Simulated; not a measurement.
**Screening insulators for a gate stack**

Plane-wave DFT, PBE, scalar-relativistic PAW potentials, cutoff 420 eV, no spin-orbit coupling; no spin polarisation. Relaxed crystals; ε∞, Born charges and zone-centre modes by linear response, the static permittivity ε0 as ε∞ plus the sum over polar modes (harmonic, 0 K, means of the diagonal; stability checked at Γ only), gaps on the k mesh. A strong mode gives over 5 % of ε0 − ε∞.

| crystal | k mesh | gap (eV) | ε∞ | largest Born charge (e) | lowest strong polar mode (cm⁻¹) | ε0 |
| --- | --- | --- | --- | --- | --- | --- |
| SiO₂ (I-42d) | 6×6×6 | 5.73 | 2.21 | 3.35 | 419 | 3.9 |
| CaF₂ (Fm-3m) | 8×8×8 | 7.14 | 2.26 | 2.36 | 228 | 8.7 |
| YOF (R-3m) | 6×6×6 | 4.98 | 3.41 | 3.68 | 212 | 14.1 |
| MgO (Fm-3m) | 10×10×10 | 4.46 | 3.24 | 2.00 | 365 | 11.2 |

The lattice part ε0 − ε∞ is a sum over polar modes of terms that go as (mode charge)²/(Mω² V), with M the moving mass and V the cell volume. Mω² is the mode's spring constant, so weak springs, large Born charges and dense packing raise it. It is largest in YOF (R-3m) (10.7), which also has the lowest strong polar mode.

**Question.** How thick may each film be at an equivalent oxide thickness of 1 nm, and which holds back direct tunnelling best?

**Answer.** A film of permittivity κ = ε0 and thickness t has the capacitance of SiO₂ (κ = 3.9) of thickness t × 3.9/κ, so t = κ/3.9 nm: SiO₂ (I-42d) 1.0 nm, CaF₂ (Fm-3m) 2.2 nm, YOF (R-3m) 3.6 nm, MgO (Fm-3m) 2.9 nm. The tunnelling current falls as exp(−2t√(2m*Φ)/ħ), so at fixed capacitance the exponent goes as κ√(m*Φ). Band offsets and tunnelling masses weren't computed; with a barrier in proportion to the gap and equal masses the measure is κ√E_g: YOF (R-3m) 31, MgO (Fm-3m) 24, CaF₂ (Fm-3m) 23, SiO₂ (I-42d) 9. By it YOF (R-3m) leads, with the highest κ too. A real choice also needs offsets of over 1 eV to both bands of the channel, stability against it, and few traps; Kohn–Sham gaps are too small and ε∞ somewhat too large, and films are often amorphous or of another phase.

Cost: about 5.5 core-minutes for the runs cited, on AMD EPYC 7B13 (Zen 3), AMD EPYC 7R43 (Zen 3), AMD EPYC 9R45 (Zen 5) and other processors (shared hosts).